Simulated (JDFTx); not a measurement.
The system is BiBrO.

```xyz
6
Lattice="3.9160 0.0000 0.0000 0.0000 3.9160 0.0000 0.0000 0.0000 8.0770" Properties=species:S:1:pos:R:3 pbc="T T T"
Bi    1.9580    0.0000    6.8331
Bi    0.0000    1.9580    1.2439
Br    1.9580    0.0000    2.8027
Br    0.0000    1.9580    5.2743
O     1.9580    1.9580    0.0000
O     0.0000    0.0000    0.0000
```

- Program: JDFTx 1.7.0 (patched build)
- Task: single point
- Functional: PBEsol
- Potentials or basis: PseudoDojo-SR-PBEsol-0.4.1-standard with smoothed tails
- Cutoff: 1143 eV
- Density cutoff: 9143 eV
- k mesh: 7 × 7 × 4
- Occupations: fermi-dirac, width 0.05 eV
- Spin: no spin polarisation

On this cell: pressure 0.4 GPa; largest force 0.249 eV/Å; band gap on the k mesh 2.08 eV, indirect (least direct gap 2.27 eV).

The same run follows on a disturbed copy (atoms moved at random, drawn with an rms of 0.05 Å):

```
CELL_PARAMETERS angstrom
3.91600 0.00000 0.00000
0.00000 3.91600 0.00000
0.00000 0.00000 8.07700
ATOMIC_POSITIONS crystal
Bi 0.49895 0.99835 0.83958
Bi 0.00931 0.50260 0.14946
Br 0.51307 0.99770 0.34601
Br 0.00121 0.49586 0.65251
O 0.50133 0.50282 0.99471
O 0.01812 0.00391 0.99955
```

Task: What does the disturbed cell give?

Result: The energy moves by +4.0 meV/atom; pressure 0.3 GPa; largest force 0.519 eV/Å; band gap on the k mesh 2.07 eV, indirect (least direct gap 2.28 eV).

Forces on the atoms (eV/Å):
```
Bi   0.136  0.065  0.055
Bi  -0.054  0.009  0.328
Br  -0.064  0.028 -0.149
Br   0.097  0.046  0.048
O    0.315 -0.059 -0.004
O   -0.429 -0.089 -0.278
```

Stress tensor (GPa, compression positive):
```
 0.07 -0.01 -0.77
-0.01  0.52 -0.14
-0.77 -0.14  0.33
```

Caveats: spin-orbit coupling is left out, which as a rule narrows the gap of such compounds by several tenths of an eV; an odd mesh through Γ misses points on the zone boundary, where band edges often lie.

Cost: of two timed runs behind this (PBEsol single point; inputs of 6 atoms), the shorter needed 6.8 min of wall time and the longer 27 min, on one thread of AMD EPYC 7R32 (Zen 2) or Intel Xeon 6975P-C (Granite Rapids). Launch command: `jdftx -c 1 -i BiBrO.in -o BiBrO.out`. The hosts were shared with other jobs, which can slow a run.
